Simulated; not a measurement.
Runs of the program on ZnNi. It takes space group Pm-3m (No. 221, cubic). Conventional cell: a = 2.908 Å, b = 2.908 Å, c = 2.908 Å, α = 90.00°, β = 90.00°, γ = 90.00°. Zn (site symmetry m-3m) is surrounded by 8 Ni at 2.52 Å. Ni (site symmetry m-3m) is surrounded by 8 Zn at 2.52 Å.

```csv
task,level,fixed moment (μB),cell,k mesh,cutoff (eV),target pressure (GPa),gap on the mesh (eV),pressure (GPa),moment (μB)
relaxation of cell and atoms,r2SCAN,-,relaxed to 30 GPa,9 × 9 × 9,500,30,none,30.0,0.18
single point,PBE,1.2,as given,8 × 8 × 8,420,-,-,2.6,1.20
single point,PBE,1.5,as given,8 × 8 × 8,420,-,-,5.3,1.50
single point,PBE,0.5,as given,8 × 8 × 8,420,-,-,(a),0.50
relaxation of cell and atoms,r2SCAN,-,relaxed to 2 GPa,9 × 9 × 9,500,2,none,2.0,(b)
```

Alike in all rows: potentials or basis built-in PAW; spin collinear, ferromagnetic start; smearing fermi-dirac 0.05 eV.

Fill in the values left out.

(a) -1.6; (b) 0.19.

Caveats: the total moment is fixed, so each spin has its own Fermi level (some runs); the thresholds are loose for stress (some runs); the magnetic or orbital state may not be the lowest (some runs); the plane-wave basis is chosen anew once the cell has moved, so the energies of steps on either side of that aren't comparable (some runs); the PAW data sets come from PBE, with cores solved anew for the run's functional, which leaves a small shift of forces and pressure (some runs).

A gap of «none» marks a metal or a gap under the smearing width.

Wall time of the runs with 2 atoms in the input: PBE single point (3 runs), 1.3 to 1.8 s each; r2SCAN cell relaxation (2 runs), 30 to 31 s each. They ran on 2 threads of Arm Neoverse V2. Launch command: `dft run input.yaml --threads 2 --pin off --max-ram 5632MiB --backend cpu --events-out ev --progress --plain --runs-dir out`. This isn't a like-for-like benchmark. The hosts were shared, and the program was a development build.
